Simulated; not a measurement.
Input and command of a calculation (plane waves; scalar-relativistic PAW potentials unless the input names others):

```yaml
crystal:
  lattice:
    - [0.0, 2.0732296665, 2.0732296665]
    - [2.0732296665, 0.0, 2.0732296665]
    - [2.0732296665, 2.0732296665, 0.0]
  atoms:
    - { symbol: Be, position: [0.0, 0.0, 0.0] }
    - { symbol: H, position: [0.75, 0.75, 0.75] }
    - { symbol: H, position: [0.25, 0.25, 0.25] }
basis:
  ecutwfc: 420
kpoints:
  mp_grid: { grid: [18, 18, 18] }
hamiltonian:
  xc: scan0x
scf:
  occupations: { method: gaussian, width: 0.1 }
  max_iter: 75
output:
  forces: true
  eigenvalues: true
  stress: true
```

```bash
dft run input.yaml --threads 1 --pin off --max-ram 1331MiB --backend cpu --events-out ev --progress --plain --runs-dir out
```

Question: What will the program do with this input?

Answer: The program refuses it, because of an unknown functional (hamiltonian.xc: "pbesol" → "scan0x"). With the sound run's settings it is accepted.

Abridged log:
```
Error: YAML parse error: error: line 15 column 7: hamiltonian.xc: unknown variant `scan0x`, expected one of `lda`, `lda-pw`, `pw92`, `pbe`, `pbesol`, `rpbe`, `revpbe`, `blyp`, `pbe0`, `revpbe0`, `b3lyp`, `b3lyp5`, `hse06`, `wpbeh`, `hiss`, `lc_wpbe`, `cam_b3lyp`, `hf`, `r2scan`, `r2scanh`, `r2scan0`, `r2scan50`
  --> <input>:15:7
   |
13 |   mp_grid: { grid: [18, 18, 18] }
14 | hamiltonian:
15 |   xc: scan0x
   |       ^ hamiltonian.xc: unknown variant `scan0x`, expected one of `lda`, `lda-pw`, `pw92`, `pbe`, `pbesol`, `rpbe`, `revpbe`, `blyp`, `pbe0`, `revpbe0`, `b3lyp`, `b3lyp5`, `hse06`, `wpbeh`, `hiss`, `lc_wpbe`, `cam_b3lyp`, `hf`, `r2scan`, `r2scanh`, `r2scan0`, `r2scan50`
16 | scf:
17 |   occupations: { method: gaussian, width: 0.1 }
   |
```